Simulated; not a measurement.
Is this structure of YSi2Pt2 stable?

Atoms and cell were relaxed at zero pressure (3.2 % in volume from the start). The relaxed cell:

```
CELL_PARAMETERS angstrom
0.00000 4.19220 0.00000
4.19220 0.00000 0.00000
2.09610 2.09610 -4.94270
ATOMIC_POSITIONS crystal
Y 0.00000 0.00000 0.00000
Si 0.38172 0.38172 0.23655
Si 0.61828 0.61828 0.76345
Pt 0.75000 0.25000 0.50000
Pt 0.25000 0.75000 0.50000
```

Space group I4/mmm (No. 139); conventional cell a = 4.192 Å, b = 4.192 Å, c = 9.885 Å, α = 90.00°, β = 90.00°, γ = 90.00°.

Computed with plane-wave PAW DFT: PBE, 420 eV cutoff, 7×7×7 Γ-centred mesh, fermi-dirac occupations of width 0.100 eV. Spin: none; no U, no spin-orbit coupling.

What is its formation energy?

-1.031 eV an atom at 0 K against the elements' lowest computed crystals and the free molecules of gases, with no empirical correction.

Is it stable against splitting into other phases?

Against the table of rival phases, relaxed alike, its height over the hull falls in the band 25-100 meV an atom.

The start was: a database entry at a slightly scaled volume.

Caveats: differences under 20 meV an atom lie within the error of meshes and cutoff; no moments were allowed, so a magnetic state may lie lower; the relaxation keeps the start's symmetry, so a distorted cell may lie lower; no spin-orbit coupling, which can move compounds of heavy elements by tens of meV.

Cost: the run behind this (5 atoms in its input) took 43 s on 2 threads of Arm Neoverse V1. Launch command: `dft run input.yaml --threads 2 --pin off --max-ram 3584MiB --backend cpu --events-out ev --progress --plain --runs-dir out`. The host was shared, and the program was a development build.
